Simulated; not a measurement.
# Rb2O: levels along high-symmetry lines

```yaml
crystal:
  lattice:
    - [0.00000, 3.37000, 3.37000]
    - [3.37000, 0.00000, 3.37000]
    - [3.37000, 3.37000, 0.00000]
  atoms:
    - { symbol: Rb, position: [0.25000, 0.25000, 0.25000] }
    - { symbol: Rb, position: [0.75000, 0.75000, 0.75000] }
    - { symbol: O, position: [0.00000, 0.00000, 0.00000] }
```

Atoms are numbered in the order listed.

The cell is COD entry 9009067, as deposited and not checked against the literature; nothing was relaxed.

All numbers below come from an electronic-structure code, DFT, PBE, all-electron LAPW, scalar-relativistic.

The runs use a Γ-centred 7×7×7 k mesh, Fermi–Dirac smearing of 0.03 eV, basis error target 1 meV/atom, no spin polarisation.

Points in fractions of the reciprocal vectors of this cell: Γ (0, 0, 0), X (0.5, 0, 0.5), U (0.625, 0.25, 0.625), K (0.375, 0.375, 0.75), L (0.5, 0.5, 0.5), W (0.5, 0.25, 0.75). The path joins them by straight lines in the order Γ–X–U–K–Γ–L–W–X; legs that retrace an earlier one aren't tabulated. Energies are in eV from the top of the valence band.

**Question.** Is there a gap, and where are the band edges?

**Answer.** 1.50 eV, indirect from X (0.5, 0, 0.5) to Γ.

**Question.** List the levels between -5 and 5 eV at the symmetry points.

**Answer.** 
Γ: -0.67 (×3), 1.50, 4.50 (×2)
X: -0.77, 0.00 (×2), 2.71
U: -0.51, -0.11, -0.09, 2.95
K: -0.51, -0.11, -0.09, 2.95
L: -0.32, -0.27 (×2), 3.50
W: -0.32 (×2), -0.04, 3.06

Cost: the run behind this (3 atoms in its input) took 11 s of wall time on one thread (processor not recorded). The command was `dft run input.yaml --threads 1 --pin off --max-ram 3072MiB --backend cpu --events-out ev --progress --plain --runs-dir out`. The program was a development build.
